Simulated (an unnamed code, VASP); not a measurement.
One calculation of AlN (mix), two programs

```
CELL_PARAMETERS angstrom
3.13024 0.00000 0.00000
-1.56512 2.71087 0.00000
0.00000 0.00000 5.01795
ATOMIC_POSITIONS crystal
Al 0.33333 0.66667 0.99923
Al 0.66667 0.33333 0.49923
N 0.33333 0.66667 0.38077
N 0.66667 0.33333 0.88077
```

Alike in both runs: functional PBE; k mesh 9 × 9 × 6; occupations gaussian, width 0.02 eV; no spin polarisation.

The unnamed code relaxed the structure, and its values are those at the end. VASP's run is a single point on that final structure, the one shown.

|  | VASP | unnamed code |
| --- | --- | --- |
| version | VASP 6.6.1 | unnamed code |
| potentials or method | VASP PAW PBE potentials, release 64 (Al, N) | scalar-relativistic, plane waves, PAW |
| plane-wave cutoff (eV) | 520 | 420 |
| valence electrons in the cell | 16 | 16 |

```csv
,VASP,unnamed code,unnamed code less VASP
gap on the k mesh at the Fermi level (eV),4.04,4.03,-0.009
least direct gap on the mesh (eV),4.04,4.03,-0.009
pressure (GPa),-0.3,0.0,+0.26
```

PBE gaps usually lie below the measured ones, often by a third to a half.

Run times:

|  | unnamed code | VASP |
| --- | --- | --- |
| wall time | 28 s | not given |
| run on | 1 thread | 1 core |
| processor | Intel Xeon at 2.7 GHz | Intel Xeon Platinum 8259CL (Skylake/Cascade Lake) |
| launch command | `dft run input.yaml --threads 1 --pin off --max-ram 3072MiB --backend cpu --events-out ev --progress --plain --runs-dir out` | `mpirun -np 1 vasp_std > vasp.out` |

Each run was timed once on a shared host, so it is rough. The unnamed code's time covers its whole relaxation, of 8 steps. The unnamed code was a development build. These times show the scale of the cost.
